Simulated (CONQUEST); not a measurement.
The system is SiC (Moissanite 3C).

```xyz
4
Lattice="3.0816 0.0000 0.0000 0.0000 3.0816 0.0000 0.0000 0.0000 4.3580" Properties=species:S:1:pos:R:3 pbc="T T T"
Si    1.5299    1.6139    2.1758
Si    3.0707    0.0731    4.3548
C     0.0183    1.5994    1.1506
C     1.5591    0.0586    3.3296
```

The cell isn't the ideal one: atoms moved at random, drawn with an rms of 0.05 Å.

Base run:

```yaml
Program: CONQUEST 1.3
Functional: PBE
Potentials_or_basis: PseudoDojo NC PBE, DZP, multi-site functions of range 3 bohr, grid cutoff 120 Ha
k_mesh: 9 × 9 × 6
Occupations: fermi-dirac, width 0.05 eV
Spin: no spin polarisation
```

Its results: band gap on the k mesh 6.15 eV; pressure -0.3 GPa; largest force 2.882 eV/Å.

Task: After a change of settings the same cell gave: band gap on the k mesh 1.19 eV; pressure 2.9 GPa; largest force 1.453 eV/Å. Which change was it?
A. potentials or basis from PseudoDojo NC PBE, DZP, multi-site functions of range 3 bohr, grid cutoff 120 Ha to PseudoDojo NC PBE, DZP, multi-site functions of range 12 bohr, grid cutoff 120 Ha
B. potentials or basis from PseudoDojo NC PBE, DZP, multi-site functions of range 3 bohr, grid cutoff 120 Ha to PseudoDojo NC PBE, DZP, multi-site functions of range 5 bohr, grid cutoff 120 Ha
C. potentials or basis from PseudoDojo NC PBE, DZP, multi-site functions of range 3 bohr, grid cutoff 120 Ha to PseudoDojo NC PBE, DZP, multi-site functions of range 6.5 bohr, grid cutoff 120 Ha
D. potentials or basis from PseudoDojo NC PBE, DZP, multi-site functions of range 3 bohr, grid cutoff 120 Ha to PseudoDojo NC PBE, DZP, multi-site functions of range 8 bohr, grid cutoff 120 Ha

Result: C.

Caveats: multi-site functions contract the basis, which raises the energy a little and makes forces and stress less exact; the basis of atomic orbitals isn't converged, which shifts pressures, moduli and gaps; the box holds several primitive cells, so bands are folded and the points are those of the box's own zone (some runs); an odd mesh through Γ misses points on the zone boundary, where band edges often lie (some runs).

Run times: 6 timed runs behind this (PBE single point) took 31 s to 2.1 min of wall time each (median 52 s), on one thread of Intel Xeon 6975P-C (Granite Rapids). Launch command: `Conquest`. The hosts were shared with other jobs, which can slow a run.
